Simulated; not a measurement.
Crystal: CrN.

```
Cr N
1.0
     0.00000    2.19986    2.19986
     2.19986    0.00000    2.19986
     2.19986    2.19986    0.00000
Cr N
1 1
Direct
  0.75000 0.75000 0.75000
  0.00000 0.00000 0.00000
```

The cell comes from a database or a generator and needn't be the stable form of this composition.

Program: an electronic-structure code. Alike in all runs: task single point; level PBE; potentials or basis built-in PAW; cell as given; k mesh 9 × 9 × 9; cutoff (eV) 420; smearing fermi-dirac 0.05 eV.

**Question.** Order these runs on this cell by their pressure, lowest first.
A. spin collinear, ferromagnetic start; fixed moment (μB) 1.5
B. spin collinear, program default start; fixed moment (μB) 0.0
C. spin collinear, ferromagnetic start; fixed moment (μB) 2.2
D. spin collinear, ferromagnetic start; fixed moment (μB) 3.0
E. spin collinear, ferromagnetic start; fixed moment (μB) 4.5

**Answer.** B (-11.9 GPa), A (-5.3 GPa), C (2.0 GPa), D (17.1 GPa), E (55.1 GPa).

Caveats: the total moment is fixed, so each spin has its own Fermi level; the thresholds are loose for stress; a cell with one magnetic atom can't hold antiferromagnetic order, which such compounds often take (some runs); the pressure on the cell as given is tens of GPa (some runs).

Cost: 5 timed runs behind this (PBE single point; inputs of 2 atoms) took 0.69 to 1.5 s of wall time each (median 1.3 s), on 2 threads of Arm Neoverse V2. Launch command: `dft run input.yaml --threads 2 --pin off --max-ram 5632MiB --backend cpu --events-out ev --progress --plain --runs-dir out`. The hosts were shared, and the program was a development build.
